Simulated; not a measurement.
Set up this calculation, as the native input.

```
Task                                : band structure
Functional                          : r2SCAN
Potentials or basis                 : built-in PAW
Cutoff                              : 500 eV (not typed: the program's choice for these potentials)
k mesh                              : 7 × 7 × 5
Occupations                         : fermi-dirac, width 0.05 eV
Spin                                : no spin polarisation
Path                                : [["G", "X", "M", "G", "Z", "R", "A", "Z"], ["X", "R"], ["M", "A"]]
Points for each segment of the path : 14
```

The system is ZnGeAs2.

```
As Ge Zn
1.0
     4.04554    0.00000    0.00000
     0.00000    4.04554    0.00000
     0.00000    0.00000    5.75165
As Ge Zn
2 1 1
Cartesian
  0.0000 2.0228 1.3948
  2.0228 0.0000 4.3569
  0.0000 0.0000 2.8758
  2.0228 2.0228 0.0000
```

Measurements of this composition are mostly on another form, of space group No. 122.

The input as run:

input.yaml

```yaml
crystal:
  lattice:
    - [4.045538, 0.0, 0.0]
    - [0.0, 4.045538, 0.0]
    - [0.0, 0.0, 5.751654]
  atoms:
    - { symbol: As, position: [0.0, 0.5, 0.242501] }
    - { symbol: As, position: [0.5, 0.0, 0.757499] }
    - { symbol: Ge, position: [0.0, 0.0, 0.5] }
    - { symbol: Zn, position: [0.5, 0.5, 0.0] }
hamiltonian:
  xc: r2scan
  pseudopotentials: { kind: paw }
kpoints:
  mp_grid: { grid: [7, 7, 5] }
  band_path:
    path:
      - [[0.0, 0.0, 0.0], [0.0, 0.5, 0.0], [0.5, 0.5, 0.0], [0.0, 0.0, 0.0], [0.0, 0.0, 0.5], [0.0, 0.5, 0.5], [0.5, 0.5, 0.5], [0.0, 0.0, 0.5]]
      - [[0.0, 0.5, 0.0], [0.0, 0.5, 0.5]]
      - [[0.5, 0.5, 0.0], [0.5, 0.5, 0.5]]
    npoints: 14
scf:
  occupations: { method: fermi_dirac, width: 0.05 }
  n_extra_bands: 10
output:
  forces: true
  stress: true
  eigenvalues: true
  fatbands: true
```

Potentials or basis: built-in PAW.

Launch:

```bash
$ dft run input.yaml --threads 2 --pin off --max-ram 5632MiB --backend cpu --events-out ev --progress --plain --runs-dir out
```

It gave:

| Item | Value |
| --- | --- |
| Pressure | -2.8 GPa |
| Largest force | 0.086 eV/Å |
| Band gap on the k mesh | none (metal or under the smearing width) |

Caveat: the PAW data sets come from PBE, with cores solved anew for the run's functional, which leaves a small shift of forces and pressure.

Run time: 42 s on 2 threads of Arm Neoverse V2, on a shared host, peak memory 0.66 GiB.
